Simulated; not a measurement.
KNi2S2:

```
Ni K S
1.0
    -1.89550    1.89550    6.41450
     1.89550   -1.89550    6.41450
     1.89550    1.89550   -6.41450
Ni K S
2 1 2
Cartesian
  1.8955 0.0000 3.2073
  0.0000 1.8955 3.2073
  0.0000 0.0000 0.0000
  0.0000 0.0000 8.2106
  0.0000 0.0000 4.6184
```

```yaml
Program: an electronic-structure code
Task: relaxation of cell and atoms
Functional: revPBE
Potentials_or_basis: built-in PAW
Cutoff: "420 eV (not typed: the program's choice for these potentials)"
k_mesh: 10 × 10 × 10
Occupations: fermi-dirac, width 0.05 eV
Spin: collinear spin, ferromagnetic start
Starting_moments: "[1.0, 1.0, 0.0, 0.0, 0.0] μB"
```

At the start: volume 18.44 Å³/atom.

Problem. How do energy, volume and symmetry change on relaxing?

Solution. It ends after 9 steps and the volume is 19.39 Å³/atom (+5.2 %); space group I4/mmm (No. 139, to 0.05 Å); moment 1.55 μB per cell.

Step by step:
```csv
step,energy change (eV),largest force (eV/Å),volume (Å³)
1,0.0000,1.1236,92.19
2,-0.1549,0.3662,97.12
3,-0.1732,0.0810,96.81
4,-0.1760,0.0421,96.59
5,-0.1868,0.0716,96.29
6,-0.1883,0.0430,96.55
7,-0.1886,0.0194,96.96
8,-0.1886,0.0002,96.97
9,-0.1894,0.0001,96.97
```

Final structure:
```
Ni K S
1.0
    -1.93393    1.93393    6.48153
     1.93393   -1.93393    6.48153
     1.93393    1.93393   -6.48153
Ni K S
2 1 2
Direct
  0.25000 0.75000 0.50000
  0.75000 0.25000 0.50000
  0.00000 0.00000 0.00000
  0.65632 0.65632 0.00000
  0.34368 0.34368 0.00000
```

Caveat: the plane-wave basis is chosen anew once the cell has moved, so the energies of steps on either side of that aren't comparable; the PAW data sets come from PBE, with cores solved anew for the run's functional, which leaves a small shift of forces and pressure.

The revPBE cell relaxation behind this (5 atoms in its input) took 2.3 min of wall time on 2 threads of Intel Xeon 6975P-C (Granite Rapids), with a peak memory of 0.82 GiB. Command: `dft run input.yaml --threads 2 --pin off --max-ram 5632MiB --backend cpu --events-out ev --progress --plain --runs-dir out`. The host was shared, and the program was a development build.
